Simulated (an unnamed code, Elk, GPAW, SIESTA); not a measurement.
## Cost and result for the band gap of PbO

It takes space group P4/nmm (No. 129, tetragonal). Conventional cell: a = 3.990 Å, b = 3.990 Å, c = 5.010 Å, α = 90.00°, β = 90.00°, γ = 90.00°. Pb (site symmetry 4mm) has 4 O at 2.33 Å as nearest neighbours. O (site symmetry -4m2) is surrounded by 4 Pb at 2.33 Å.

| rung | level | program and potentials | cutoff (eV) | k mesh | task | core time | chip | band gap (eV) | miss (eV) | notes |
| --- | --- | --- | --- | --- | --- | --- | --- | --- | --- | --- |
| LDA | LDA | unnamed code, all-electron LAPW, scalar-relativistic | - | 7 × 7 × 6 | band structure | 30 s | AMD EPYC 9R45 Zen 5 | (a) | ? | from the band path |
| GGA | PBEsol | unnamed code, all-electron LAPW, scalar-relativistic | - | 7 × 7 × 6 | band structure | 32 s | AMD EPYC 9R45 Zen 5 | 1.09 | -0.81 | from the band path |
| GGA | PBE | SIESTA, files PseudoDojo sr-pbe-0.4.1-standard, DZP (energy shift 0.003 Ry; two zetas on semicore shells) | - | 7 × 7 × 6 | band structure | - | Intel Xeon 6975P-C Granite Rapids | 1.10 | -0.80 | atomic basis; from the band path |
| LDA | LDA | GPAW, PAW data sets generated for this functional | 800 | 4 × 4 × 4 | band structure | - | Intel Xeon Platinum 8488C Sapphire Rapids | 1.09 | -0.81 | coarse mesh; from the band path |
| GGA | PBEsol | Elk, all-electron APW+lo | - | 7 × 7 × 6 | band structure | - | Arm Neoverse V1 | 1.10 | -0.80 | from the band path |
| GGA | PBE | Elk, all-electron APW+lo | - | 7 × 7 × 6 | band structure | - | Arm Neoverse V1 | (b) | ? | from the band path |
| model potential | TB-mBJ | GPAW, GPAW PAW data sets for LDA (gpaw-data 1.2.1) | 800 | 6 × 6 × 4 | single point | - | Arm Neoverse N1 | 1.63 | -0.27 | potentials made for LDA; mesh may miss the edge |
| meta-GGA | r2SCAN | GPAW, GPAW PAW data sets (gpaw-data 1.2.1) | 800 | 5 × 5 × 4 | band structure | - | Intel Xeon Skylake/Cascade Lake | 1.43 | -0.47 | potentials made for PBE; from the band path |

Times are single runs on shared hosts, so they are rough; meshes, cutoffs and the tasks' sizes weigh on the time. All rows: no spin polarisation. Gaps are the least found on the k mesh or the band path, and a mesh can miss the band edges. The cell comes from a database and isn't always the measured one. Meshes differ between rows, which moves values too. All levels ran on this one cell, unrelaxed unless noted. Meshes are those of the run's cell of 4 atoms unless a note names another. Misses use the values as printed. Runs on faulty files, with rough fits or with known faults for this quantity aren't shown. No row holds spin-orbit coupling.

Measured: 1.9 eV (arxiv:1210.8405). The runs are for a static lattice.

Problem. Estimate the values left out from the other rows.

Solution. (a) 1.11 eV, miss -0.79; (b) 1.16 eV, miss -0.74.
